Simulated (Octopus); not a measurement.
# SnSb (Fm-3m) in Octopus: reference runs

Reference runs on SnSb: the cell as given.

Everything below comes from runs of Octopus 16.4. Logs are shortened: lines on timing, memory, paths and dates and some standing lists are left out, and cuts for length are marked.

### Step 1. The crystal as given

The structure is cubic, space group Fm-3m (No. 225). The conventional cell has a = 6.130 Å, b = 6.130 Å, c = 6.130 Å, α = 90.00°, β = 90.00°, γ = 90.00°. Sb (site symmetry m-3m) has 6 Sn at 3.06 Å as nearest neighbours. Around Sn (site symmetry m-3m) lie 6 Sb at 3.06 Å.

Measurements of this composition are mostly on another form, of space group No. 166.

### Step 2. Single point, PBEsol

Contents of inp:

```
CalculationMode = gs
UnitsOutput = eV_Angstrom
PeriodicDimensions = 3
ExperimentalFeatures = yes
PseudopotentialSet = pseudodojo_pbesol
%LatticeParameters
 1*angstrom | 1*angstrom | 1*angstrom
%
%LatticeVectors
 0 | 3.065 | 3.065
 3.065 | 0 | 3.065
 3.065 | 3.065 | 0
%
%ReducedCoordinates
 "Sb" | 0.5 | 0.5 | 0.5
 "Sn" | 0 | 0 | 0
%
%Spacing
 0.13545514*angstrom | 0.13545514*angstrom | 0.13545514*angstrom
%
DerivativesOrder = 8
%KPointsGrid
 8 | 8 | 8
%
KPointsUseSymmetries = yes
XCFunctional = gga_x_pbe_sol + gga_c_pbe_sol
SmearingFunction = fermi_dirac
Smearing = 0.05*eV
ExtraStates = 6
Eigensolver = chebyshev_filter
ConvRelDens = 3e-7
MaximumIter = 120
```

Potentials or basis: pseudodojo_pbesol (PseudoDojo 0.4, PBEsol).

Command:

```
OMP_NUM_THREADS=1 octopus > out.log
```

out.log:

```text
Running octopus

[... 13 lines left out ...]

Input: [AllElectronType = no]
Input: [PseudopotentialSet = pseudodojo_pbesol]
Reading Coordinates from ReducedCoordinates block

****************************** Species *******************************
  Species 'Sb'
    type             : pseudopotential
    file             : 'Sb.upf'
    file format      : UPF2
    valence charge   : 15.0
    atomic number    :  51
    form on file     : kleinman-bylander
    lmax             : 2
    llocal           : -1
    projectors per l : 2
    total projectors : 6
    application form : kleinman-bylander
    orbitals         :  9
    bound orbitals   :  9

  Species 'Sn'
    type             : pseudopotential
    file             : 'Sn.upf'
    file format      : UPF2
    valence charge   : 14.0
    atomic number    :  50
    form on file     : kleinman-bylander
    lmax             : 2
    llocal           : -1
    projectors per l : 2
    total projectors : 6
    application form : kleinman-bylander
    orbitals         :  9
    bound orbitals   :  9

**********************************************************************

***************************** Symmetries *****************************
Space group No.  225
International: Fm-3m
Schoenflies: Oh^5
Info: The system has    48 symmorphic symmetries that can be used.
  Index                Rotation matrix                      Fractional translations
    1 :     1   0   0     0   1   0     0   0   1      0.000000    0.000000    0.000000
    2 :    -1   0   0     0  -1   0     0   0  -1      0.000000    0.000000    0.000000
    3 :     1   0  -1     1   0   0     1  -1   0      0.000000    0.000000    0.000000
    4 :    -1   0   1    -1   0   0    -1   1   0      0.000000    0.000000    0.000000
    5 :     0   1  -1     1   0  -1     0   0  -1      0.000000    0.000000    0.000000
    6 :     0  -1   1    -1   0   1     0   0   1      0.000000    0.000000    0.000000
[... 40 lines left out ...]
   47 :     0   1  -1    -1   1   0     0   1   0      0.000000    0.000000    0.000000
   48 :     0  -1   1     1  -1   0     0  -1   0      0.000000    0.000000    0.000000
Info: The system also has     0 nonsymmorphic symmetries (not used for electrons).
**********************************************************************

Input: [CurvMethod = curv_affine]
Input: [DerivativesStencil = stencil_stargeneral]

****************************** Lattice *******************************
  Lattice Vectors [A]
    0.000000    3.065000    3.065000
    3.065000    0.000000    3.065000
    3.065000    3.065000    0.000000
  Cell volume =            57.5866 [A^3]
  Reciprocal-Lattice Vectors [A^-1]
   -1.024989    1.024989    1.024989
    1.024989   -1.024989    1.024989
    1.024989    1.024989   -1.024989
  Cell angles [degree]
    alpha =   60.000
    beta  =   60.000
    gamma =   60.000
**********************************************************************

Checking if the generated full k-point grid is symmetric

    29 k-points generated from parameters :
 ---------------------------------------------------
    n =    8    8    8

    s1  =  0.00  0.00  0.00

   index |      weight  |             coordinates              |
       1 |     0.001953 |    0.000000    0.000000    0.000000  |
       2 |     0.015625 |    0.125000    0.000000    0.000000  |
       3 |     0.011719 |    0.125000    0.125000    0.000000  |
[... 71 lines left out ...]

Info: FFT grid dimensions       = 32 x 32 x 32
      Total grid size           = 32768 (      0.2 MiB )
Input: [FilterPotentials = filter_TS]
Info: Pseudopotential for Sb
  Radii for localized parts:
    local part     =  1.3 A
    non-local part =  1.4 A
    orbitals       =  5.6 A

Info: Pseudopotential for Sn
  Radii for localized parts:
    local part     =  1.2 A
    non-local part =  1.5 A
    orbitals       =  6.1 A

Input: [RelativisticCorrection = non_relativistic]
[... 11 lines left out ...]
      Block       2 contains       4 states:       5 -       8
      Block       3 contains       4 states:       9 -      12
      Block       4 contains       4 states:      13 -      16
      Block       5 contains       4 states:      17 -      20
      Block       6 contains       1 states:      21 -      21
Info: Ground-state allocation done.
Info: Could not find 'restart/gs' directory for restart.
[... 18 lines left out ...]
** Warning:
**   Cannot do LCAO for all states because there are not enough atomic orbitals.
**   Required: 21. Available: 18. 3 orbitals will be randomized.

Info: Unnormalized total charge =     29.004918
Info: Renormalized total charge =     29.000000

** Warning:
**   Symmetrization discrepancy ratio (scalar) =  2.37010E-05

Info: Setting up Hamiltonian.
Info: Performing initial LCAO calculation with     18 orbitals.
Info: Getting Hamiltonian matrix elements.

Eigenvalues [eV]
 #st  Spin   Eigenvalue      Occupation
#k =       1, k = (  0.000000,  0.000000,  0.000000)
   1   --   -23.333185       2.000000
   2   --   -23.333185       2.000000
   3   --   -23.303992       2.000000
   4   --   -23.303992       2.000000
   5   --   -23.303743       2.000000
   6   --   -15.572173       2.000000
[... 10 lines left out ...]
  17   --    10.340263       2.000000
  18   --    10.341452       2.000000
#k =       2, k = (  0.125000,  0.000000,  0.000000)
   1   --   -23.061954       2.000000
   2   --   -23.061323       2.000000
   3   --   -22.721538       2.000000
   4   --   -22.721133       2.000000
   5   --   -22.592166       2.000000
   6   --   -15.284083       2.000000
[... 10 lines left out ...]
  17   --    10.532774       1.999993
  18   --    10.574663       1.999983
[... 27 further k-points ...]
Fermi energy =    11.158947 eV
Generating random wavefunctions for states       19 and above
Orthogonalizing wavefunctions.
Info: Ground-state restart information will be written to 'restart/gs'.
Info: SCF using complex wavefunctions.
Info: Starting SCF iteration.

** Warning:
**   Symmetrization discrepancy ratio (scalar) =  4.07888E-03

*********************** SCF CYCLE ITER #    1 ************************
 etot  = -4.60549998E+03 abs_ev   =  1.50E+02 rel_ev   =  3.91E-01
 ediff =        1.69E+02 abs_dens =  7.71E-01 rel_dens =  2.66E-02
Matrix vector products: 725
Converged eigenvectors: 0

#  State  KPoint  Eigenvalue [eV]  Occupation    Error
      1      29      -23.339039    2.000000   ( 1.5E-03)
      1      28      -23.338529    2.000000   ( 6.3E-04)
      1      26      -23.338444    2.000000   ( 1.8E-03)
      1      24      -23.338172    2.000000   ( 8.2E-04)
      1      27      -23.337985    2.000000   ( 1.7E-03)
      1      25      -23.337965    2.000000   ( 7.9E-04)
      1      23      -23.337715    2.000000   ( 1.7E-03)
      1      21      -23.337652    2.000000   ( 1.7E-03)
[... 23 lines left out ...]
     21      13       18.594036    0.000000   ( 1.5E-01)
     21      26       18.756204    0.000000   ( 1.2E-01)
     21       8       18.963063    0.000000   ( 1.6E-01)
     21      28       18.979881    0.000000   ( 1.1E-01)
     21      27       19.167121    0.000000   ( 1.3E-01)
     21      16       19.336966    0.000000   ( 1.3E-01)
     21      19       19.713937    0.000000   ( 1.7E-01)
     21      21       20.614688    0.000000   ( 1.8E-01)

Density of states:

%-----------%---------------------------------------------------------
%-----------%---------------------------------------------------------
%-----------%---------------------------------------------------------
%-----------%---------------------------------------------------------
%-----------%---------------------------------------------------------
%-----------%---------------------------------------------------------
%-----------%---------------------------------------------------------
%-----------%---------------------------------------------------------
%-----------%---------------------------------------------------------
%-----------%-----------------%---%-----%%%%-%-%%%%%%%%%%%--%%%%--%---
                                             ^

Fermi energy =     5.335479 eV

**********************************************************************

*********************** SCF CYCLE ITER #    2 ************************
 etot  = -4.60395399E+03 abs_ev   =  1.64E+00 rel_ev   =  4.26E-03
 ediff =        5.68E-02 abs_dens =  2.29E-01 rel_dens =  7.89E-03
Matrix vector products: 725
Converged eigenvectors: 0
[... 139 lines left out ...]
*********************** SCF CYCLE ITER #   14 ************************
 etot  = -4.61005752E+03 abs_ev   =  1.10E-04 rel_ev   =  2.81E-07
 ediff =        3.38E-06 abs_dens =  1.82E-06 rel_dens =  6.27E-08
Matrix vector products: 725
Converged eigenvectors: 299

#  State  KPoint  Eigenvalue [eV]  Occupation    Error
      1      29      -23.474452    2.000000   ( 2.0E-08)
      1      28      -23.473926    2.000000   ( 2.0E-08)
      1      26      -23.473879    2.000000   ( 2.0E-08)
      1      24      -23.473565    2.000000   ( 2.0E-08)
      1      25      -23.473457    2.000000   ( 2.1E-08)
      1      27      -23.473453    2.000000   ( 2.3E-08)
      1      23      -23.473198    2.000000   ( 2.0E-08)
      1      21      -23.473122    2.000000   ( 2.0E-08)
[... 23 lines left out ...]
     21      24       15.917181    0.000000   ( 2.2E-03)
     21      19       16.000571    0.000000   ( 6.0E-03)
     20      29       16.002258    0.000000   ( 9.4E-03)
     21      26       16.245670    0.000000   ( 1.3E-02)
     21      23       16.487426    0.000000   ( 1.2E-02)
     21      29       16.838487    0.000000   ( 2.5E-03)
     21      28       17.036610    0.000000   ( 2.0E-02)
     21      27       17.845668    0.000000   ( 1.2E-02)

Density of states:

%-----------%---------------------------------------------------------
%-----------%---------------------------------------------------------
%-----------%---------------------------------------------------------
%-----------%---------------------------------------------------------
%-----------%---------------------------------------------------------
%-----------%---------------------------------------------------------
%-----------%---------------------------------------------------------
%-----------%---------------------------------------------------------
%-----------%---------------------------------------------------------
%-----------%-------------------%%--%-----%-%%%%%-%-%%%%%%%%%%--%%----
                                                ^

Fermi energy =     5.235232 eV

**********************************************************************

Info: SCF converged in   14 iterations

** Warning:
**   Some of the states are not fully converged!

Info: Number of matrix-vector products:      10150
Info: Finished writing information to 'restart/gs'.

Octopus emitted 18 warnings.
```

Run time: 8 min. Hardware: 1 thread of Arm Neoverse V1, shared host; peak memory 1.1 GiB.

What came out:

| Quantity | Value |
| --- | --- |
| Free energy | -4610.0625 eV |
| Band gap on the k mesh | none (metal or under the smearing width) |

Levels at points of the mesh, in eV from the Fermi level:
```tsv
k point	band 12	band 13	band 14	band 15	band 16	band 17	band 18	band 19
(0.00, 0.00, 0.00)	-2.38	-0.70	-0.70	-0.70	4.66	4.66	4.66	5.50
(0.50, 0.00, 0.00)	-7.99	-0.10	-0.10	0.99	0.99	1.29	1.66	9.44
(0.50, 0.50, 0.00)	-5.48	-5.08	-2.81	-2.81	2.58	6.91	6.91	9.14
```

The run has no spin-orbit coupling, so splittings on Sb are missing.
